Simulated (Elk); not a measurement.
**AlN under changes of volume**

One of the cells (10.417 Å³/atom); the others are scaled copies at fixed shape and fractional positions:

```
Al N
1.0
     0.00000    2.18399    2.18399
     2.18399    0.00000    2.18399
     2.18399    2.18399    0.00000
Al N
1 1
Direct
  0.00000 0.00000 0.00000
  0.25000 0.25000 0.25000
```

Measurements of this composition are mostly on another form, of space group No. 186.

```yaml
Program: Elk 11.2.3 (patched build)
Functional: PBEsol
Potentials_or_basis: APW+lo converged
rgkmax: 10
k_mesh: 10 × 10 × 10
Occupations: fermi-dirac, width 0.05 eV
Spin: no spin polarisation
```

```csv
volume (Å³/atom),energy over the lowest point (meV/atom),gap on the mesh (eV)
9.792,31.62,3.22
10.001,14.78,3.21
10.209,4.44,3.20
10.417,0.00,3.19
10.626,?,?
10.834,6.65,3.17
11.042,16.80,3.16
```

Question: What does the run at 10.626 Å³/atom give?

Answer: Energy over the lowest point 0.90 meV/atom; gap on the mesh 3.18 eV.

Worked out: A Birch-Murnaghan fit of order 3 (a polynomial in V^(-2/3)) to the other rows has its minimum at 10.48 Å³/atom with B0 = V·E''(V) = 201 GPa and B' = 3.8. It gives 0.89 meV/atom at 10.626 Å³/atom, against the run's 0.90. A straight line through the other rows of the gap, of slope -0.5 eV per unit of ln V, gives 3.18 eV, against the run's 3.18.

Energies are extrapolated to zero smearing.

Caveats: some core charge leaks from the spheres.

A mesh can miss the band edges.

Cost: 7 timed runs behind this (PBEsol equation of state; inputs of 2 atoms) took 3.2 to 4.5 min of wall time each (median 4 min), on 2 to 4 threads of Arm Neoverse V2 or Intel Xeon at 2.5 GHz (Skylake/Cascade Lake). Launch command of the longest: `OMP_NUM_THREADS=4 elk`. The hosts were shared with other jobs.
